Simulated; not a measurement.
Crystal: YN.

```xyz
2
Lattice="0.0000 2.6480 2.6480 2.6480 0.0000 2.6480 2.6480 2.6480 0.0000" Properties=species:S:1:pos:R:3 pbc="T T T"
Y     0.0000    0.0000    0.0000
N     1.3240    1.3240    1.3240
```

The cell comes from a database or a generator and needn't be the stable form of this composition.

Base run:

- Program: an electronic-structure code
- Functional: HSE06
- Potentials or basis: built-in PAW
- Cutoff: 420 eV (not typed: the program's choice for these potentials)
- k mesh: 5 × 5 × 5
- Occupations: fermi-dirac, width 0.05 eV
- Spin: no spin polarisation

Its results: band gap on the k mesh 3.23 eV, indirect (least direct gap 3.55 eV); pressure -2.8 GPa.

Question: The run is repeated on the same cell with these changes: functional from HSE06 to r2SCANh; cutoff from 420 eV (not typed: the program's choice for these potentials) to 500 eV (not typed: the program's choice for these potentials). What comes out?

Answer: Band gap on the k mesh 3.27 eV, indirect (least direct gap 3.51 eV); pressure -2.3 GPa.

Caveats: the k mesh misses the band edges, so the gap on the mesh is wider than the one along the path; the PAW data sets come from PBE, with cores solved anew for the run's functional, which leaves a small shift of forces and pressure; the thresholds are loose for stress.

Wall-clock times with 2 atoms in the input: HSE06 band structure, 29 s; r2SCANh band structure, 32 s. They ran on one NVIDIA H100 GPU, with 2 threads of AMD EPYC 7R13 (Zen 3). The times give a sense of scale, and aren't a controlled comparison. The hosts were shared, and the program was a development build.
